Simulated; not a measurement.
# Two states of NiF2

```
F Ni
1.0
     4.61026    0.00000    0.00000
     0.00000    4.61026    0.00000
     0.00000    0.00000    3.05744
F Ni
4 2
Direct
  0.30369 0.30369 0.00000
  0.19631 0.80369 0.50000
  0.69631 0.69631 0.00000
  0.80369 0.19631 0.50000
  0.00000 0.00000 0.00000
  0.50000 0.50000 0.50000
```

Level: r2SCAN, with U_eff = 3.38 eV on Ni d (all-electron-ortho-atomic projectors); 500 eV; 5×5×8 Γ-centred mesh; fermi-dirac occupations (width 0.1 eV); the program, fixed geometry.

State A: Ni5 up, Ni6 down (collinear spin). State B: Ni5 up, Ni6 up (collinear spin).

Task: Which state is lower, and how do they differ?

Result: State A is lower by 6.1 meV an atom at zero smearing.

| state | free energy (meV/atom) | largest moment in a small sphere (μB) | net moment (μB/cell) | gap on mesh (eV) | pressure (GPa) | largest force (eV/Å) |
| --- | --- | --- | --- | --- | --- | --- |
| A | 0.0 | 1.75 | 0.00 | 5.43 | 4.3 | 0.09 |
| B | 6.1 | 1.77 | 4.00 | 4.83 | 4.6 | 0.07 |

Origin: a database entry at a rescaled volume. Caveats: gaps of Fe, Co and Ni magnets come out low on these datasets; an odd or shifted mesh can miss the band edges, so this level's true gap may be smaller.

Time and hardware: of two timed runs behind this (inputs of 6 atoms), the shorter needed 72 s of wall time and the longer 97 s, on one thread (processor not recorded). The program was a development build.
